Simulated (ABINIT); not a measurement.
# ZrB2 (P6/mmm) in ABINIT: settings compared

One crystal, ZrB2, is run at these levels: PBE, LDA, PBEsol; tasks: positron lifetime, optical spectrum, phonons at a zone-boundary q.

Program: ABINIT 10.8.3 (patched build). These are calculated values, not measurements. Logs are shortened: lines on timing, memory, paths and dates and some standing lists are left out, and cuts for length are marked. The log counts tension as positive stress, the text compression.

## Step 1: The undisturbed crystal

Symmetry: P6/mmm, No. 191, hexagonal system. Conventional cell: a = 3.170 Å, b = 3.170 Å, c = 3.533 Å, α = 90.00°, β = 90.00°, γ = 120.00°. Around Zr (site symmetry 6/mmm) lie 12 B at 2.54 Å. B (site symmetry -6m2) is surrounded by 3 B at 1.83 Å.

## Step 2: Positron lifetime, PBE (cell relaxed at zero pressure by an earlier run)

Contents of run.abi:

```
ndtset 2

pp_dirpath "./"
pseudos "Zr.GGA_PBE-JTH.xml, B.GGA_PBE-JTH.xml"

acell 3.17175049 3.1717504935 3.54116946 Angstrom
rprim
     1.0000000000     0.0000000000     0.0000000000
    -0.5000000010     0.8660254032     0.0000000000
     0.0000000000     0.0000000000     1.0000000000
ntypat 2
znucl 40 5
natom 3
typat 1 2 2
chkprim 0
chksymtnons 0
tolsym 1.0e-6
xred
            0.0            0.0            0.0
            2/3            1/3            1/2
            1/3            2/3            1/2

ecut 17.0
pawecutdg 34.0
ecutsm 0.5

ixc 11

nstep 80

iomode 3
prteig 0
prtebands 0
prtwf 0

kptopt1 1
ngkpt1 7 7 6
nshiftk1 1
shiftk1 0.0 0.0 0.0
nband1 13
occopt1 3
tsmear1 0.05 eV
tolvrs1 1.0e-10
prtden1 1

positron2 1
ixcpositron2 31
getden2 1
kptopt2 0
nkpt2 1
kpt2 0.0 0.0 0.0
nband2 1
occopt2 2
occ2 1.0
posocc2 1.0
toldfe2 1.0e-7
nline2 10
nnsclo2 2
optforces2 0
optstress2 0
prtden2 0
```

Potentials or basis: JTH PAW PBE v2.0.

On the command line:

```console
abinit run.abi > log 2>&1
```

run.abo:

```text
.Version 10.8.3 of ABINIT
 DATASET    1 : space group P6/m m m (#191); Bravais hP (primitive hexag.)
================================================================================
 Values of the parameters that define the memory need for DATASET  1.
     intxc =       0    ionmov =       0      iscf =      17    lmnmax =      18
     lnmax =       6     mgfft =      27  mpssoang =       3    mqgrid =    3001
     natom =       3  nloc_mem =       2    nspden =       1   nspinor =       1
    nsppol =       1      nsym =      24    n1xccc =       1    ntypat =       2
    occopt =       3   xclevel =       2
       mpw =         713          nfft =       15552          nkpt =          32
 PAW method is used; the additional fine FFT grid is defined by:
   mgfftf=        36    nfftf =     36864
================================================================================
================================================================================

 DATASET    2 : space group P6/m m m (#191); Bravais hP (primitive hexag.)
================================================================================
 Values of the parameters that define the memory need for DATASET  2.
     intxc =       0    ionmov =       0      iscf =      17    lmnmax =      18
     lnmax =       6     mgfft =      27  mpssoang =       3    mqgrid =    3001
     natom =       3  nloc_mem =       2    nspden =       1   nspinor =       1
    nsppol =       1      nsym =      24    n1xccc =       1    ntypat =       2
    occopt =       2   xclevel =       2
       mpw =         355          nfft =       15552          nkpt =           1
 PAW method is used; the additional fine FFT grid is defined by:
   mgfftf=        36    nfftf =     36864
================================================================================
================================================================================

--------------------------------------------------------------------------------
------------- Echo of variables that govern the present computation ------------
--------------------------------------------------------------------------------
 -outvars: echo values of preprocessed input variables --------
            acell      5.9937397658E+00  5.9937397724E+00  6.6918404448E+00 Bohr
              amu      9.12240000E+01  1.08110000E+01
          chkprim           0
      chksymtnons           0
             ecut      1.70000000E+01 Hartree
           ecutsm      5.00000000E-01 Hartree
           getden1          0
           getden2          1
              ixc          11
      ixcpositron1          1
      ixcpositron2         31
           jdtset        1    2
           kptopt1          1
           kptopt2          0
         kptrlatt        7    0    0      0    7    0      0    0    6
          kptrlen1     4.01510427E+01
          kptrlen2     3.00000000E+01
            natom           3
            nband1         13
            nband2          1
           ndtset           2
            ngfft          24      24      27
          ngfftdg          32      32      36
             nkpt1         32
             nkpt2          1
            nline1          4
            nline2         10
           nnsclo1          0
           nnsclo2          2
            nstep          80
             nsym          24
           ntypat           2
           occopt1          3
           occopt2          2
        optforces1          2
        optforces2          0
        optstress1          1
        optstress2          0
        pawecutdg      3.40000000E+01 Hartree
         positron1          0
         positron2          1
           prtden1          1
           prtden2          0
        prtebands           0
           prteig           0
            prtwf           0
            rprim      1.0000000000E+00  0.0000000000E+00  0.0000000000E+00
                      -5.0000000100E-01  8.6602540320E-01  0.0000000000E+00
                       0.0000000000E+00  0.0000000000E+00  1.0000000000E+00
           shiftk1     0.00000000E+00  0.00000000E+00  0.00000000E+00
           shiftk2     5.00000000E-01  5.00000000E-01  5.00000000E-01
          spgroup         191
           toldfe1     0.00000000E+00 Hartree
           toldfe2     1.00000000E-07 Hartree
           tolsym      1.00000000E-06
           tolvrs1     1.00000000E-10
           tolvrs2     0.00000000E+00
           tsmear1     1.83746611E-03 Hartree
           tsmear2     1.00000000E-02 Hartree
            typat      1  2  2
           useylm           1
           xangst      0.0000000000E+00  0.0000000000E+00  0.0000000000E+00
                       1.5858752434E+00  9.1560549999E-01  1.7705847300E+00
                      -3.2811667418E-09  1.8312110000E+00  1.7705847300E+00
            xcart      0.0000000000E+00  0.0000000000E+00  0.0000000000E+00
                       2.9968698798E+00  1.7302436344E+00  3.3459202224E+00
                      -6.2005065155E-09  3.4604872687E+00  3.3459202224E+00
             xred      0.0000000000E+00  0.0000000000E+00  0.0000000000E+00
                       6.6666666667E-01  3.3333333333E-01  5.0000000000E-01
                       3.3333333333E-01  6.6666666667E-01  5.0000000000E-01
            znucl       40.00000    5.00000

================================================================================

 chkinp: Checking input parameters for consistency, jdtset=   1.

 chkinp: Checking input parameters for consistency, jdtset=   2.
[... 246 lines left out ...]
 Spheres core radius: rc_sph= 2.22030268
 Shapefunction is BESSEL type: shapef(r,l)=aa(1,l)*jl(q(1,l)*r)+aa(2,l)*jl(q(2,l)*r)
 Radius for shape functions =  2.22030268
 Compensation charge density is not taken into account in XC energy/potential

- pspini: atom type   2  psp file is ./B.GGA_PBE-JTH.xml
 Pseudopotential format is: paw10
 basis_size (lnmax)=  4 (lmn_size=  8), orbitals=   0   0   1   1
 Spheres core radius: rc_sph= 1.70616958
 Shapefunction is SIN type: shapef(r)=[sin(pi*r/rshp)/(pi*r/rshp)]**2
 Radius for shape functions =  1.40269776
 Compensation charge density is not taken into account in XC energy/potential

--------------------------------------------------------------------------------

================================================================================

--- !BeginCycle
iteration_state: {dtset: 2, }
solver: {iscf: 17, nstep: 80, nline: 10, wfoptalg: 10, }
tolerances: {toldfe: 1.00E-07, }
...

     iter   Etot(hartree)      deltaE(h)  residm     nres2
 ETOT  1  -53.815659120700    -5.382E+01 5.328E-01 3.075E-01
 ETOT  2  -53.820254020567    -4.595E-03 2.732E-08 7.411E-02
 ETOT  3  -53.820253828638     1.919E-07 9.834E-17 2.354E-03
 ETOT  4  -53.820253896806    -6.817E-08 5.472E-18 2.793E-04
 ETOT  5  -53.820253910341    -1.354E-08 2.239E-18 2.096E-05

 At SCF step    5, etot is converged :
  for the second time, diff in etot=  1.354E-08 < toldfe=  1.000E-07

--- !ResultsGS
iteration_state: {dtset: 2, }
comment   : Summary of ground state results
lattice_vectors:
- [  5.9937398,   0.0000000,   0.0000000, ]
- [ -2.9968699,   5.1907309,   0.0000000, ]
- [  0.0000000,   0.0000000,   6.6918404, ]
lattice_lengths: [   5.99374,    5.99374,    6.69184, ]
lattice_angles: [ 90.000,  90.000, 120.000, ] # degrees, (23, 13, 12)
lattice_volume:   2.0819581E+02
convergence: {deltae: -1.354E-08, res2:  2.096E-05, residm:  2.239E-18, diffor:  0.000E+00, }
etotal    :  -5.38202539E+01
entropy   :   0.00000000E+00
fermie    :  -4.74612142E-01
cartesian_stress_tensor: null
pressure_GPa: null
xred      :
- [  0.0000E+00,   0.0000E+00,   0.0000E+00, Zr]
- [  6.6667E-01,   3.3333E-01,   5.0000E-01,  B]
- [  3.3333E-01,   6.6667E-01,   5.0000E-01,  B]
cartesian_forces: null
force_length_stats: {min: null, max: null, mean: null, }
...

 Integrated electronic density in atomic spheres:
 ------------------------------------------------
 Atom  Sphere_radius  Integrated_density
    1        2.22030          0.11600770
    2        1.70617          0.04205756
    3        1.70617          0.04205756

--------------------------------------------------------------------------------
 Results for electron-positron annihilation:

 # Zero-positron density limit of Arponen and Pajanne fitted by Sterne & Kaiser
   + GGA corrections
   Ref.: P.A. Sterne and J.H. Kaiser, Phys. Rev. B 43, 13892 (1991)
         B. Barbiellini, M.J. Puska, T. Torsti and R.M. Nieminen, Phys. Rev. B 51, 7341 (1995)
 # Enhancement factor of Sterne & Kaiser
   Ref.: P.A. Sterne and J.H. Kaiser, Phys. Rev. B 43, 13892 (1991)

 Positron lifetime                         (ps)   =  1.21300730E+02
 Positron lifetime with IPM for core elec. (ps)   =  1.21763609E+02
 Annihilation rate                         (ns-1) =  8.24397349E+00
 Annihilation rate with IPM for core elec. (ns-1) =  8.21263437E+00

 Annihilation rate core/valence decomposition:
   Core    contribution to ann.rate          (ns-1) =  2.92828804E-01
   Valence contribution to ann.rate          (ns-1) =  7.95114469E+00
   Core    contribution to ann.rate with IPM (ns-1) =  2.56860123E-01
   Valence contribution to ann.rate with IPM (ns-1) =  7.95577424E+00

 Annihilation rate PAW decomposition:
   Plane-wave contribution to ann.rate          (ns-1) =  7.97459611E+00
   Plane-wave valence contribution to ann.rate  (ns-1) =  7.95105010E+00
   On-site core contribution to ann.rate        (ns-1) =  2.69282792E-01
   On-site valence contribution to ann.rate     (ns-1) =  9.45877227E-05
   Plane-wave contribution to ann.rate with IPM (ns-1) =  7.96679186E+00
   Plane-wave core contrb. to ann.rate with IPM (ns-1) =  1.15243987E-02

      (*) IPM=Independent particle Model

================================================================================

 ----iterations are completed or convergence reached----

 Mean square residual over all n,k,spin=   22.392E-19; max=  22.392E-19
 reduced coordinates (array xred) for    3 atoms
       0.000000000000      0.000000000000      0.000000000000
       0.666666666667      0.333333333333      0.500000000000
       0.333333333333      0.666666666667      0.500000000000
 rms dE/dt=  0.0000E+00; max dE/dt=  0.0000E+00; dE/dt below (all hartree)
    1       0.000000000000      0.000000000000      0.000000000000
    2       0.000000000000      0.000000000000      0.000000000000
    3       0.000000000000      0.000000000000      0.000000000000

 cartesian coordinates (angstrom) at end:
    1      0.00000000000000     0.00000000000000     0.00000000000000
    2      1.58587524335942     0.91560549999438     1.77058473000000
    3     -0.00000000328117     1.83121099998876     1.77058473000000
 length scales=  5.993739765814  5.993739772428  6.691840444829 bohr
              =  3.171750490000  3.171750493500  3.541169460000 angstroms
 Fermi (or HOMO) energy (hartree) =  -0.47461   Average Vxc (hartree)=  -0.34956
 Eigenvalues (hartree) for nkpt=   1  k points:
 kpt#   1, nband=  1, wtk=  1.00000, kpt=  0.0000  0.0000  0.0000 (reduced coord)
  -0.47461

--- !EnergyTerms
iteration_state     : {dtset: 2, }
comment             : Components of total free energy in Hartree
kinetic             :  1.48920074333220E-01
local_psp           : -5.03869313375726E-01
PAW spherical_terms :  1.94813681941465E-02
positronic          : -3.35467870848361E-01
electronic          : -5.33456422237816E+01
electron_positron_interaction: -1.40688874172782E-01
total_energy        : -5.38217989688028E+01
total_energy_eV     : -1.46456576019363E+03
...

--- !EnergyTermsDC
iteration_state     : {dtset: 2, }
comment             : '"Double-counting" decomposition of free energy'
band_energy         : -4.74612142227987E-01
PAW spherical_terms :  0.00000000000000E+00
electron_positron_dc:  1.40689329841581E-01
positronic          : -3.33922812386404E-01
electronic          : -5.33456422237816E+01
electron_positron_interaction: -1.40688874172782E-01
total_energy_dc     : -5.38202539103408E+01
total_energy_dc_eV  : -1.46452371701105E+03
...

== END DATASET(S) ==============================================================
================================================================================

 -outvars: echo values of variables after computation  --------
            acell      5.9937397658E+00  5.9937397724E+00  6.6918404448E+00 Bohr
           etotal1    -5.3345642224E+01
           etotal2    -5.3820253910E+01
            fcart1    -8.3858680550E-28 -4.8415831919E-28 -0.0000000000E+00
                      -8.3858680550E-28 -2.5591225379E-27 -0.0000000000E+00
                       1.6771736110E-27  3.0432808570E-27 -0.0000000000E+00
            fcart2     9.9999999999E+99  9.9999999999E+99  9.9999999999E+99
                       9.9999999999E+99  9.9999999999E+99  9.9999999999E+99
                       9.9999999999E+99  9.9999999999E+99  9.9999999999E+99
            rprim      1.0000000000E+00  0.0000000000E+00  0.0000000000E+00
                      -5.0000000100E-01  8.6602540320E-01  0.0000000000E+00
                       0.0000000000E+00  0.0000000000E+00  1.0000000000E+00
           strten1    -3.7996197597E-06 -3.7996282968E-06  4.5213063634E-06
                       0.0000000000E+00  0.0000000000E+00  1.7843424996E-11
           strten2     9.9999999999E+99  9.9999999999E+99  9.9999999999E+99
                       9.9999999999E+99  9.9999999999E+99  9.9999999999E+99
           xangst      0.0000000000E+00  0.0000000000E+00  0.0000000000E+00
                       1.5858752434E+00  9.1560549999E-01  1.7705847300E+00
                      -3.2811667418E-09  1.8312110000E+00  1.7705847300E+00
             xred      0.0000000000E+00  0.0000000000E+00  0.0000000000E+00
                       6.6666666667E-01  3.3333333333E-01  5.0000000000E-01
                       3.3333333333E-01  6.6666666667E-01  5.0000000000E-01
 Calculation completed.
```

It took 9.3 s on 1 thread of Arm Neoverse V2, shared host; peak memory 0.08 GiB.

Results:

```
Free energy                                               : -1451.6089 eV
Pressure                                                  : 0.0 GPa
Band gap on the k mesh                                    : none (metal or under the smearing width)
Positron lifetime, core in the independent-particle model : 122 ps
Positron lifetime                                         : 121 ps
```

Stress tensor (GPa, compression positive):
```
 0.11  0.00  0.00
 0.00  0.11  0.00
 0.00  0.00 -0.13
```

Caveat: the PAW basis is incomplete for the positron.

(Part 1 of 3 ends here.)
